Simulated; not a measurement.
How YHg stores the work of compression

The calculation used DFT r2SCAN, scalar-relativistic, plane waves, PAW. Settings: 500 eV cutoff, 12×12×12 k-mesh, Gaussian smearing of 0.10 eV, no spin polarisation.

The relaxed crystal:

```yaml
crystal:
  lattice:
    - [3.70459, 0.00000, 0.00000]
    - [0.00000, 3.70459, 0.00000]
    - [0.00000, 0.00000, 3.70459]
  atoms:
    - { symbol: Y, position: [0.50000, 0.50000, 0.50000] }
    - { symbol: Hg, position: [0.00000, 0.00000, 0.00000] }
```

Cell and atoms were relaxed at each target pressure within the start's symmetry (Pm-3m), at zero temperature; other phases can be more stable under pressure. H = E + PV with P the target; E is the free energy at the smearing used, whose derivative the pressure is, per atom and counted from zero pressure. The mesh named is that at zero pressure; some other pressures ran on another.

Spin–orbit coupling is left out, which can shift energies with elements as heavy as these.

```csv
P (GPa),V (Å³/atom),E − E0 (meV),H − H0 (meV)
0,25.421,0.0,0.0
1,25.078,1.0,157.5
4,24.205,14.4,618.7
12,22.459,98.9,1781.0
25,20.528,316.3,3519.4
50,18.194,846.1,6523.9
90,15.974,1793.6,10766.5
```

Question: Thermodynamics gives dH/dP = V along a relaxed path. Integrate V over P by the trapezoid rule and compare with the computed enthalpies.

Answer: With 1 eV/Å³ = 160.22 GPa, each step adds the mean volume times ΔP / 160.22:
```csv
P (GPa),∫V dP (meV),H − H0 (meV),difference (meV)
1,157.6,157.5,0.0
4,619.0,618.7,0.3
12,1784.0,1781.0,3.0
25,3528.0,3519.4,8.6
50,6549.0,6523.9,25.1
90,10814.1,10766.5,47.6
```

V(P) curves upward, so the trapezoid rule runs high; integrating a smooth curve through the same points puts that excess at about 48.1 meV at 90 GPa, against the 47.6 meV found.

Question: At 90 GPa, how much of the enthalpy change is stored energy and how much is the PV term?

Answer: E rises by 1794 meV/atom and PV is 90 × 15.974 / 160.22 = 8973 meV/atom, so PV makes 83 % of ΔH. So between rival structures at high pressure a small difference in volume can outweigh the difference in energy: 1 % of this volume is worth 89.7 meV/atom at this pressure.

Question: What bulk modulus do the lowest pressures give?

Answer: From the pressures that the runs reached, -1.00 GPa (25.770 Å³) and 1.00 GPa (25.078 Å³), B = −ΔP/Δln V = 2.00 / 0.0272 = 73 GPa, a mean over that range.

Run times: 8 of the runs behind this (inputs of 2 atoms) took 46 to 84 s of wall time each (median 77 s), on one thread of Arm Neoverse V1 (where recorded). Of these: r2SCAN cell relaxation, 46 s. Some hosts were shared with other jobs. The program was a development build.
